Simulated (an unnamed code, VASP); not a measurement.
# Two plane-wave programs on Ta2Si

```xyz
6
Lattice="-3.1352 3.0490 2.5335 3.0935 -3.0435 2.4757 3.1304 3.0387 -2.5268" Properties=species:S:1:pos:R:3 pbc="T T T"
Ta    2.0383    1.1285    2.3380
Ta   -1.0092    1.9484    2.5614
Ta    0.9283    2.1996    0.0894
Ta    4.2210    0.9878    0.0325
Si   -0.0742   -0.0036    1.3559
Si   -0.0004   -0.0408    3.9049
```

Change from the starting cell: kmesh displaced: [4, 4, 2] Gamma-centred.

Alike in both runs: task single point; functional r2SCAN; k mesh 4 × 4 × 2; occupations gaussian, width 0.1 eV; no spin polarisation.

|  | VASP | unnamed code |
| --- | --- | --- |
| version | VASP 6.6.1 | unnamed code |
| potentials or method | VASP PAW PBE potentials, release 64 (Ta_pv, Si) | scalar-relativistic, plane waves, PAW |
| plane-wave cutoff (eV) | 520 | 500 |
| valence electrons in the cell | 52 | 60 |

|  | VASP | unnamed code | unnamed code less VASP |
| --- | --- | --- | --- |
| gap on the k mesh at the Fermi level (eV) | none | none | - |
| pressure (GPa) | 8.6 | 8.1 | -0.50 |
| largest component of the traceless stress (GPa) | 4.66 | 4.68 | +0.026 |
| rms of the force components (eV/Å) | 1.586 | 1.590 | +0.0039 |

Atom by atom the forces differ by 0.005 eV/Å (rms over components). A gap of «none» marks a metal or a gap that the smearing closes. With one functional, cell and mesh, what is left measures potentials, basis and numerics. The two sets of potentials don't hold the same shells in valence.

Caveats: the k mesh is coarse (spacing up to 0.72 Å⁻¹), so the values aren't converged; the PAW data sets were made with another functional, which shifts forces and pressure a little (VASP). Spin-orbit coupling is left out, which matters for the levels of Ta.

How long it took:

|  | VASP | unnamed code |
| --- | --- | --- |
| wall time | not given | 14 s |
| run on | 1 core | 1 thread |
| processor | AMD EPYC 9R14 (Zen 4) | AMD EPYC 7R43 (Zen 3) |
| launch command | `mpirun -np 1 vasp_std > vasp.out` | `dft run input.yaml --threads 1 --pin off --max-ram 2560MiB --backend cpu --events-out ev --progress --plain --runs-dir out` |

Each run was timed once on a host shared with other jobs, which can slow it. A time includes anything else that the run computed. The unnamed code was a development build. These times show the scale of the cost.
